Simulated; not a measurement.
## Deforming TiPd

```xyz
2
Lattice="3.1758 0.0000 0.0000 0.0000 3.1758 0.0000 0.0000 0.0000 3.1758" Properties=species:S:1:pos:R:3 pbc="T T T"
Ti    1.5879    1.5879    1.5879
Pd    0.0000    0.0000    0.0000
```

Atoms are numbered in the order listed.

The cell is the one relaxed in the Materials Project (mp-11546), not relaxed further here; entries there can be hypothetical.

Spin polarisation is left out, and whether a magnetic state lies lower isn't shown here.

Theory: DFT, LDA, all-electron LAPW, scalar-relativistic.

The runs use a Γ-centred 13×13×13 k mesh, Fermi–Dirac smearing of 0.05 eV, basis error target 0.5 meV/atom, no spin polarisation.

The unchanged cell is at -11.04 GPa, so energy changes include a term −P ΔV where the volume moves.

In a metal, stresses and small energies carry noise from the k mesh.

x, y and z are the Cartesian axes of the cell as listed; fractional coordinates follow a strain, and an engineering shear is twice the off-diagonal strain component.

Q: One change gave: energy change under 1 meV/atom; stress change (xx, yy, zz, yz, xz, xy) -0.10, -0.10, 0.14, 0.00, 0.00, 0.00 GPa, compression positive. Which change was it?
A. x and y strained by +4 %, z held
B. atom 1 (Ti) moved by (0.0000, 0.0000, 0.0800) Å
C. z strained by +1 % at fixed volume

A: C. For x and y strained by +4 %, z held: energy change +127 meV/atom; stress change (xx, yy, zz, yz, xz, xy) -8.26, -8.26, -9.33, 0.00, 0.00, 0.00 GPa, compression positive. For atom 1 (Ti) moved by (0.0000, 0.0000, 0.0800) Å: energy change +4 meV/atom; stress change (xx, yy, zz, yz, xz, xy) 0.30, 0.30, 0.21, 0.00, 0.00, 0.00 GPa, compression positive; change of the force on Ti1 (0.000, 0.000, -0.188) eV/Å.

Q: What force constant does this one finite step give for Ti1 along its displacement (all its periodic images move with it)?

A: k = −ΔF·u/|u|² = 2.36 eV/Å², so the force pulls the atom back.

Time and hardware: 4 timed runs behind this (inputs of 2 atoms) needed 30 to 46 s of wall time each, on one thread of Arm Neoverse V1 (where recorded). Some hosts were shared, so the times are rough. The program was a development build.
